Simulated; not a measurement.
The system is MgAl2C2.

```xyz
5
Lattice="3.3770 0.0000 0.0000 -1.6885 2.9246 0.0000 0.0000 0.0000 5.8170" Properties=species:S:1:pos:R:3 pbc="T T T"
Al    1.6885    0.9749    3.6222
Al    0.0000    1.9497    2.1948
Mg    0.0000    0.0000    0.0000
C     1.6885    0.9749    1.5438
C     0.0000    1.9497    4.2732
```

Base run:

```yaml
Program: an electronic-structure code
Functional: r2SCAN
Potentials_or_basis: built-in PAW
Cutoff: "500 eV (not typed: the program's choice for these potentials)"
k_mesh: 7 × 7 × 4
Occupations: fermi-dirac, width 0.05 eV
Spin: no spin polarisation
```

Its results: band gap on the k mesh 2.06 eV, indirect (least direct gap 3.01 eV); pressure 0.5 GPa; largest force 3.123 eV/Å.

Question: The run is repeated on the same cell with these changes: functional from r2SCAN to RPBE; cutoff from 500 eV (not typed: the program's choice for these potentials) to 420 eV (not typed: the program's choice for these potentials). What comes out?

Answer: Band gap on the k mesh 1.67 eV, indirect (least direct gap 2.58 eV); pressure 6.2 GPa; largest force 3.100 eV/Å.

r2SCAN gives the wider gap, since meta-GGAs in the generalised Kohn-Sham scheme recover part of the derivative discontinuity.

Caveats: the k mesh misses the band edges, so the gap on the mesh is wider than the one along the path; the PAW data sets come from PBE, with cores solved anew for the run's functional, which leaves a small shift of forces and pressure; forces of over 1 eV/Å show positions far from the minimum, so gaps and moduli don't describe the material at rest.

Wall time of the runs with 5 atoms in the input: RPBE band structure, 2.8 s; r2SCAN band structure, 7 s. They ran on 2 threads of Arm Neoverse V1. Launch command: `dft run input.yaml --threads 2 --pin off --max-ram 5632MiB --backend cpu --events-out ev --progress --plain --runs-dir out`. This isn't a like-for-like benchmark. The hosts were shared with other jobs. The program was a development build.
